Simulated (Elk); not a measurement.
# Sb: Fourier components of the all-electron density

```
Sb
1.0
     4.52770    0.00000    0.00000
     0.00000    4.42110    0.00000
    -1.32052    0.00000    6.36435
Sb
4
Cartesian
  2.5709 3.3158 2.0132
  -0.0264 1.1053 1.5099
  3.2336 3.3158 4.8545
  0.6363 1.1053 4.3511
```

Atom numbers follow the list: Sb1, Sb2, Sb3, Sb4.

Structure from Materials Project entry mp-567409 (possibly hypothetical), not relaxed further.

No spin–orbit coupling, which matters for the heavy atoms here.

Method: DFT, PBE, all-electron APW+lo, Dirac cores, scalar-relativistic bands in Elk 11.2.3 with local patches.

Numerical set-up: a Γ-centred 7×7×5 k mesh, Fermi–Dirac smearing of 0.0544 eV, R·Kmax = 8 on the mean sphere radius, lmax = 10, no spin polarisation; no run of a second program bears this one out, and levels, gaps and moments can depend on Elk's basis and start.

|F| is in electrons for the cell listed above (4 atoms), for atoms at rest (no thermal factor, no anomalous dispersion); h k l refer to that cell's reciprocal vectors, one member of each set of equal d and |F|.

```json
{"h k l": "0 0 1", "count": "2", "d (Å)": "6.3643", "sin θ/λ (1/Å)": "0.079", "F modulus (e)": "31.56"}
{"h k l": "1 0 0", "count": "2", "d (Å)": "4.4333", "sin θ/λ (1/Å)": "0.113", "F modulus (e)": "35.96"}
{"h k l": "0 1 0", "count": "2", "d (Å)": "4.4211", "sin θ/λ (1/Å)": "0.113", "F modulus (e)": "0.00"}
{"h k l": "1 0 -1", "count": "2", "d (Å)": "4.0433", "sin θ/λ (1/Å)": "0.124", "F modulus (e)": "8.72"}
{"h k l": "0 1 1", "count": "4", "d (Å)": "3.6310", "sin θ/λ (1/Å)": "0.138", "F modulus (e)": "7.38"}
{"h k l": "1 0 1", "count": "2", "d (Å)": "3.3339", "sin θ/λ (1/Å)": "0.150", "F modulus (e)": "?"}
{"h k l": "0 0 2", "count": "2", "d (Å)": "3.1822", "sin θ/λ (1/Å)": "0.157", "F modulus (e)": "144.88"}
{"h k l": "1 -1 0", "count": "4", "d (Å)": "3.1305", "sin θ/λ (1/Å)": "0.160", "F modulus (e)": "107.16"}
{"h k l": "1 1 -1", "count": "4", "d (Å)": "2.9837", "sin θ/λ (1/Å)": "0.168", "F modulus (e)": "?"}
{"h k l": "1 0 -2", "count": "2", "d (Å)": "2.8768", "sin θ/λ (1/Å)": "0.174", "F modulus (e)": "?"}
{"h k l": "1 1 1", "count": "4", "d (Å)": "2.6619", "sin θ/λ (1/Å)": "0.188", "F modulus (e)": "91.52"}
{"h k l": "0 1 -2", "count": "4", "d (Å)": "2.5827", "sin θ/λ (1/Å)": "0.194", "F modulus (e)": "74.40"}
{"h k l": "1 1 -2", "count": "4", "d (Å)": "2.4113", "sin θ/λ (1/Å)": "0.207", "F modulus (e)": "56.72"}
{"h k l": "1 0 2", "count": "2", "d (Å)": "2.3673", "sin θ/λ (1/Å)": "0.211", "F modulus (e)": "99.59"}
{"h k l": "2 0 -1", "count": "2", "d (Å)": "2.2394", "sin θ/λ (1/Å)": "0.223", "F modulus (e)": "139.85"}
{"h k l": "2 0 0", "count": "2", "d (Å)": "2.2166", "sin θ/λ (1/Å)": "0.226", "F modulus (e)": "21.50"}
{"h k l": "0 2 0", "count": "2", "d (Å)": "2.2105", "sin θ/λ (1/Å)": "0.226", "F modulus (e)": "157.52"}
{"h k l": "0 0 3", "count": "2", "d (Å)": "2.1214", "sin θ/λ (1/Å)": "0.236", "F modulus (e)": "55.11"}
{"h k l": "0 2 -1", "count": "4", "d (Å)": "2.0882", "sin θ/λ (1/Å)": "0.239", "F modulus (e)": "25.14"}
{"h k l": "1 -1 2", "count": "4", "d (Å)": "2.0870", "sin θ/λ (1/Å)": "0.240", "F modulus (e)": "92.61"}
```

(1) Fill in the row 1 0 -2.

(2) Fill in the row 1 0 1.

(3) Fill in the row 1 1 -1.

(4) What is F(000)?

Results:

(1) |F| = 11.79 e.

(2) |F| = 59.66 e.

(3) |F| = 147.71 e.

(4) The number of electrons in the cell, 204.

Timing: a run of the Elk calculation behind this (4 atoms in its input) needed 6.8 min on one thread of Arm Neoverse V1. Command: `OMP_NUM_THREADS=1 elk`. The host was shared with other jobs, which can slow a run.
